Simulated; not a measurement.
## CaGeN₂: ab initio molecular dynamics

The calculation used DFT PBEsol, scalar-relativistic, plane waves, PAW. Cutoff 420 eV, shifted (0.5, 0.5, 0.5 steps) 2×2×2 k-points, Fermi–Dirac smearing of 0.1 eV. The mesh is coarse. No spin polarisation.

16 atoms, starting at 1.04 times the perfect crystal's volume (space group I-42d, the cell as given, not relaxed at this level); Langevin thermostat at 1200 K (friction 0.005 fs⁻¹), fixed cell; 64 steps of 2 fs. The run is short and not equilibrated.

First frame:

```yaml
crystal:
  lattice:
    - [5.50412, 0.00000, 0.00000]
    - [0.00000, 5.50412, 0.00000]
    - [0.00000, 0.00000, 7.25208]
  atoms:
    - { symbol: Ca, position: [0.00000, 0.00000, 0.50000] }
    - { symbol: Ca, position: [0.50000, 0.50000, 0.00000] }
    - { symbol: Ca, position: [0.50000, 0.00000, 0.25000] }
    - { symbol: Ca, position: [0.00000, 0.50000, 0.75000] }
    - { symbol: Ge, position: [0.00000, 0.50000, 0.25000] }
    - { symbol: Ge, position: [0.50000, 0.00000, 0.75000] }
    - { symbol: Ge, position: [0.00000, 0.00000, 0.00000] }
    - { symbol: Ge, position: [0.50000, 0.50000, 0.50000] }
    - { symbol: N, position: [0.25000, 0.16997, 0.87500] }
    - { symbol: N, position: [0.75000, 0.66997, 0.37500] }
    - { symbol: N, position: [0.16997, 0.75000, 0.12500] }
    - { symbol: N, position: [0.66997, 0.25000, 0.62500] }
    - { symbol: N, position: [0.25000, 0.33003, 0.37500] }
    - { symbol: N, position: [0.75000, 0.83003, 0.87500] }
    - { symbol: N, position: [0.33003, 0.75000, 0.62500] }
    - { symbol: N, position: [0.83003, 0.25000, 0.12500] }
```

```yaml
Mean_temperature_over_the_second_half: 713 K
Mean_pressure_over_the_second_half_kinetic_part_included: -4.1 GPa
Mean_potential_energy_above_the_perfect_crystal_as_given_at_volume_ratio_1;_besides_heat_the_difference_comes_from_the_volume_4_%_larger_and_the_crystal's_own_forces_of_up_to_0.24_eV/Å_and_pressure_of_-1.1_GPa;_its_own_run_had_another_smearing_without_effect_beside_its_gap: 99 meV/atom
Mean-square_drift_of_Ca_from_first_to_last_step_mean_shift_of_all_atoms_removed: 0.04 Å²
Mean-square_drift_of_Ge_from_first_to_last_step_mean_shift_of_all_atoms_removed: 0.02 Å²
Mean-square_drift_of_N_from_first_to_last_step_mean_shift_of_all_atoms_removed: 0.07 Å²
```

Pair distribution functions g(r), second half of the run, up to half the cell's height:

```tsv
r (Å)	Ca-N	Ge-N
1.65	0.0	0.0
1.75	0.0	0.6
1.85	0.0	12.1
1.95	0.0	10.7
2.05	0.0	0.8
2.15	0.6	0.0
2.25	1.1	0.0
2.35	3.1	0.0
2.45	3.5	0.0
2.55	4.0	0.0
2.65	1.7	0.0
```

Along the run (potential energy from its first value; pressure with the kinetic part):

```
t (fs) T (K)  ΔE_pot (meV/atom) P (GPa)
   0.0   1125                0.0     -5.1
   4.0   1045                8.3     -5.0
   8.0    811               30.7     -4.7
  12.0    586               56.6     -4.3
  16.0    485               74.5     -4.1
  20.0    423               83.9     -4.1
  24.0    468               90.5     -4.1
  28.0    458               96.7     -3.9
  32.0    502              100.3     -3.6
  36.0    579               99.1     -3.2
  40.0    582               94.0     -3.1
  44.0    662               82.1     -3.1
  48.0    734               73.1     -3.4
  52.0    801               71.7     -3.5
  56.0    733               80.8     -3.8
  60.0    652               93.2     -4.0
  64.0    590               99.1     -4.4
  68.0    510              100.7     -4.8
  72.0    554               97.8     -4.9
  76.0    573               90.9     -4.8
  80.0    676               83.4     -4.7
  84.0    713               75.8     -4.6
  88.0    803               72.4     -4.5
  92.0    775               75.6     -4.2
  96.0    861               82.6     -3.6
 100.0    693               90.2     -3.3
 104.0    776               92.6     -3.1
 108.0    800               87.7     -3.3
 112.0    814               82.5     -3.5
 116.0    829               80.7     -3.8
 120.0    744               84.8     -4.0
 124.0    654               90.6     -4.2
 128.0    723               89.9     -4.3
```

Cost: 1 run of about 4.4 core-minutes (earlier runs that led there not counted), on Intel Xeon 6975P-C (Granite Rapids) (shared hosts).